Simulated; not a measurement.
# TlI (Cmcm): a single-point run

The task is a single-point run on TlI (Cmcm). The structure is shown as the input types it.

Method: DFT r2SCAN, scalar-relativistic, plane waves, PAW.

1 further run of the same task is left out (it didn't finish). Runs told in other sessions of the task aren't counted.

## (1) Starting point

It takes space group Cmcm (No. 63, orthorhombic). Conventional cell: a = 4.677 Å, b = 13.060 Å, c = 5.257 Å, α = 90.00°, β = 90.00°, γ = 90.00°. Tl (site symmetry m2m) is surrounded by 5 I at 3.34 to 3.54 Å. I (site symmetry m2m) has 5 Tl at 3.34 to 3.54 Å in its first shell of neighbours.

Coordinates:

```
Tl I
1.0
     2.33859   -6.53014    0.00000
     2.33859    6.53014    0.00000
     0.00000    0.00000    5.25724
Tl I
2 2
Cartesian
  2.3386 -1.4156 1.3143
  2.3386 1.4156 3.9429
  2.3386 -4.7590 1.3143
  2.3386 4.7590 3.9429
```

## (2) The run

The input, input.yaml:

```yaml
crystal:
  lattice:
    - [2.3385854821, -6.5301423958, 0.0]
    - [2.3385854821, 6.5301423958, 0.0]
    - [0.0, 0.0, 5.2572379524]
  atoms:
    - { symbol: Tl, position: [0.6083875786, 0.3916124214, 0.25] }
    - { symbol: Tl, position: [0.3916124214, 0.6083875786, 0.75] }
    - { symbol: I, position: [0.8643878252, 0.1356121748, 0.25] }
    - { symbol: I, position: [0.1356121748, 0.8643878252, 0.75] }
basis:
  ecutwfc: 30
  ecutrho_ratio: 4
kpoints:
  mp_grid: { grid: [6, 6, 4] }
hamiltonian:
  xc: r2scan
scf:
  occupations: { method: gaussian, width: 0.05 }
  max_iter: 80
output:
  forces: true
  stress: true
```

Run with:

```console
$ dft run input.yaml --threads 4 --pin off --max-ram 7168MiB --backend cpu --events-out ev --progress --plain --runs-dir out
```

**Question.** How will this run end, and is anything wrong with its input?

The run converged and reported no error, with warnings (cutoff below recommended). It gives a pressure of -1069 GPa and a largest force of 5.5 eV/Å, which is large.

The suspect setting: basis.ecutwfc is 30. The basis cutoff is far too low: the plane waves can't represent the orbitals near the cores. The potentials' recommended cutoff is 500 eV.

Run again and compare: set basis.ecutwfc to 500.

Timing: one of the runs behind this, the r2SCAN single point (4 atoms in its input), took 52 s on 4 threads of Intel Xeon Platinum 8259CL (Skylake/Cascade Lake), with a peak memory of 1.5 GiB. The host was shared, so the time is rough. The program was a development build.
